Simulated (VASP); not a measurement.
CuPt:

```
CELL_PARAMETERS angstrom
1.36230 0.78652 4.24445
-1.36230 0.78652 4.24445
0.00000 -1.57305 4.24445
ATOMIC_POSITIONS crystal
Pt 0.50000 0.50000 0.50000
Cu 0.00000 0.00000 0.00000
```

The cell comes from a database or a generator and needn't be the stable form of this composition.

```yaml
Program: VASP 6.6.1
Task: relaxation of cell and atoms
Functional: LDA
Potentials_or_basis: VASP PAW LDA potentials, release 64 (Pt, Cu)
Cutoff: 600 eV
k_mesh: 10 × 10 × 10
Occupations: fermi-dirac, width 0.05 eV
Spin: no spin polarisation
```

At the start: pressure -8.7 GPa; volume 13.64 Å³/atom.

Task: Where does the relaxation end?

Result: Over 9 steps the energy falls by 15.6 meV/atom and the volume is 13.12 Å³/atom (-3.9 %); space group R-3m (No. 166, to 0.05 Å).

Step by step:
```csv
step,energy change (eV),largest force (eV/Å),pressure (GPa),volume (Å³)
1,0.0000,0.0000,-8.75,27.29
2,0.0775,0.0000,20.93,24.45
3,-0.0308,0.0000,-0.07,26.25
4,-0.0308,0.0000,0.02,26.23
5,-0.0308,0.0000,0.22,26.21
6,-0.0311,0.0000,0.23,26.21
7,-0.0311,0.0000,0.21,26.21
8,-0.0311,0.0000,-0.22,26.27
9,-0.0312,0.0000,0.02,26.23
```

Final structure:
```
Pt Cu
1.0
     1.34058    0.77399    4.21368
    -1.34058    0.77399    4.21368
     0.00000   -1.54797    4.21368
Pt Cu
1 1
Direct
  0.50000 0.50000 0.50000
  0.00000 0.00000 0.00000
```

The LDA cell relaxation behind this (2 atoms in its input) needed 9 min of wall time on one MPI rank of AMD EPYC 9R45 (Zen 5). Launch command: `mpirun -np 1 vasp_std > vasp.out`. The host was shared with other jobs.
